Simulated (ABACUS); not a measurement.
Runs of ABACUS 3.10.1 on AlP. The structure is cubic, space group F-43m (No. 216). The conventional cell has a = 5.451 Å, b = 5.451 Å, c = 5.451 Å, α = 90.00°, β = 90.00°, γ = 90.00°. Around P (site symmetry -43m) lie 4 Al at 2.36 Å. Al (site symmetry -43m) is surrounded by 4 P at 2.36 Å. 

```tsv
level	potentials or basis	k mesh	cutoff (eV)	SCF threshold on the density	eigensolver	share of exact exchange	threshold of the auxiliary basis	range of the exchange potential (exx_ccp_rmesh_times)	mesh quality	gap on the mesh (eV)
PBE0-type (share 0.4)	PseudoDojo NC SR 0.4.1 PBE standard, DZP LCAO (the cutoffs set its grid)	4 × 4 × 4	1361	1e-07	genelpa	0.4	0.001	2.5	coarse	3.84
PBE0-type (share 0.1)	PseudoDojo NC SR 0.4.1 PBE standard, DZP LCAO (the cutoffs set its grid)	4 × 4 × 4	1361	1e-07	genelpa	0.1	0.001	2.5	coarse	2.11
PBEsol	PseudoDojo NC SR 0.4.1 PBEsol standard, plane waves	8 × 8 × 8	599	1e-08	dav	-	-	-	not flagged	(a)
PBE0-type (share 0.25)	PseudoDojo NC SR 0.4.1 PBE standard, DZP LCAO (the cutoffs set its grid)	4 × 4 × 4	1361	1e-07	genelpa	0.25	0.001	2.5	coarse	2.96
```

Alike in all rows: task single point; no spin polarisation; cell as given; smearing fermi-dirac 0.05 eV.

Question: Estimate the missing entries.

Answer: (a) 1.43.

Caveats: some runs use coarse meshes; the atomic orbitals were generated for these runs and aren't a published set (some runs); the hybrid runs on potentials with a model core (some runs); gaps of hybrids in this basis differ from plane-wave ones by up to 0.1 eV (some runs); the basis of atomic orbitals isn't converged, which shifts pressures, moduli and gaps (some runs).

A k mesh can miss the band edges.

Runs at the PBE level aren't shown here.

Wall-clock times with 2 atoms in the input: PBEsol single point, 1.1 s on 4 MPI ranks of Intel Xeon 6975P-C (Granite Rapids); PBE0-type single point (3 runs), 46 to 61 s each on 8 threads of AMD EPYC 9R45 (Zen 5). Launch command of the longest: `OMP_NUM_THREADS=8 abacus > log`. This isn't a like-for-like benchmark. The hosts were shared, so the times are rough.
